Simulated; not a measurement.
**Two-dimensional strain map in YRh**

Theory: DFT r2SCAN, scalar-relativistic, plane waves, PAW. Cutoff 500 eV, Γ-centred 14×14×14 k-points, Gaussian smearing of 0.15 eV. No spin polarisation. Energies are free energies at this smearing, counted from the undisturbed cell; pressure is positive in compression.

The undisturbed cell (as given, not relaxed at this level; it stands at 1.0 GPa, and it needn't be the usual structure):

```
CELL_PARAMETERS angstrom
3.40700 0.00000 0.00000
0.00000 3.40700 0.00000
0.00000 0.00000 3.40700
ATOMIC_POSITIONS crystal
Y 0.50000 0.50000 0.50000
Rh 0.00000 0.00000 0.00000
```

The cell is strained by p along both x and y and by q along z, fractional coordinates fixed. Points are written (p, q).

Energy above the undisturbed cell in meV/atom (a dash: not computed):

```csv
p \ q,-0.030,-0.015,0.000,0.015,0.030
-0.030,76.8,54.2,36.5,24.0,17.1
-0.015,35.9,–,10.6,–,2.8
0.000,12.4,–,0.0,–,3.8
0.030,13.2,–,19.5,–,43.7
```

Pressure in GPa:

| p \ q | -0.030 | -0.015 | 0.000 | 0.015 | 0.030 |
| --- | --- | --- | --- | --- | --- |
| -0.030 | 14.3 | 11.7 | 9.3 | 7.0 | 4.9 |
| -0.015 | 9.3 | – | 4.8 | – | 1.0 |
| 0.000 | 4.8 | – | 1.0 | – | -2.4 |
| 0.030 | -2.3 | – | -5.3 | – | -7.9 |

Run times: 14 of the runs behind this (r2SCAN single point; inputs of 2 atoms) took 14 to 37 s of wall time each (median 26 s), on one thread of Arm Neoverse V1. Launch command: `dft run input.yaml --threads 1 --pin off --max-ram 2560MiB --backend cpu --events-out ev --progress --plain --runs-dir out`. The hosts were shared, and the program was a development build.
